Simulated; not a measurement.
**A run on V₂O₅**

```yaml
crystal:
  lattice:
    - [11.48, 0.0, 0.0]
    - [0.0, 4.36, 0.0]
    - [0.0, 0.0, 3.555]
  atoms:
    - { symbol: V, position: [0.1485850958, 0.1147995334, -0.0185846059] }
    - { symbol: V, position: [0.3514149042, 0.8852004666, 0.4814153941] }
    - { symbol: V, position: [0.8514149042, 0.1147995334, -0.0185846059] }
    - { symbol: V, position: [0.6485850958, 0.8852004666, 0.4814153941] }
    - { symbol: O, position: [0.0, 0.0019547175, -0.0185447231] }
    - { symbol: O, position: [0.5, 0.9980452825, 0.4814552769] }
    - { symbol: O, position: [0.1449535368, 0.4780946994, 0.9814237374] }
    - { symbol: O, position: [0.3550464632, 0.5219053006, 0.4814237374] }
    - { symbol: O, position: [0.8550464632, 0.4780946994, 0.9814237374] }
    - { symbol: O, position: [0.6449535368, 0.5219053006, 0.4814237374] }
    - { symbol: O, position: [0.1807985506, 0.0061183264, 0.4814332301] }
    - { symbol: O, position: [0.3192014494, 0.9938816736, 0.9814332301] }
    - { symbol: O, position: [0.8192014494, 0.0061183264, 0.4814332301] }
    - { symbol: O, position: [0.6807985506, 0.9938816736, 0.9814332301] }
kpoints:
  mp_grid: { grid: [2, 5, 5] }
scf:
  occupations: { method: fermi_dirac, width: 0.02 }
  max_iter: 100
hamiltonian:
  xc: pbe
  pseudopotentials: { kind: paw }
  hubbard: { sites: [{ species: O, l: f, u_eff: 30.0 }] }
output:
  forces: true
  stress: true
  populations: true
  efg:
    quadrupole_moments_barn: { V: -0.052, O: -0.02558 }
    contact_densities: true
```

```sh
dft run input.yaml --threads 4 --pin off --max-ram 8192MiB --backend cpu --events-out ev --progress --plain --runs-dir out
```

Question: Does this calculation finish, and if not, why?

Answer: The program refused the input. The input holds a U on a shell that isn't there. The program says:

```
Error: inconsistent input (hamiltonian.hubbard.sites[].l, hamiltonian.hubbard.sites[].shell): the file of O doesn't list 4f, and it can't be added: PBE doesn't bind the shell 4f of the free atom, whose level lies at +1.15 eV. Type an atom or ion with it (hamiltonian.pseudopotentials.projection_atoms), take another file or name another shell
```

Against a sound input the change was `hamiltonian.hubbard`: not typed → {sites: [{species: O, l: f, u_eff: 30.0}]}; `scf.max_iter`: not typed → 100.

With the sound settings the run converges and gives V_zz (10²¹ V/m²) V -0.72 (η 0.72), O5 -5.91 (η 0.01), O7 -1.20 (η 0.68), O11 -5.02 (η 0.70); a site carries the number of its first atom in the input. These hold for the positions as typed, which a relaxation reached.
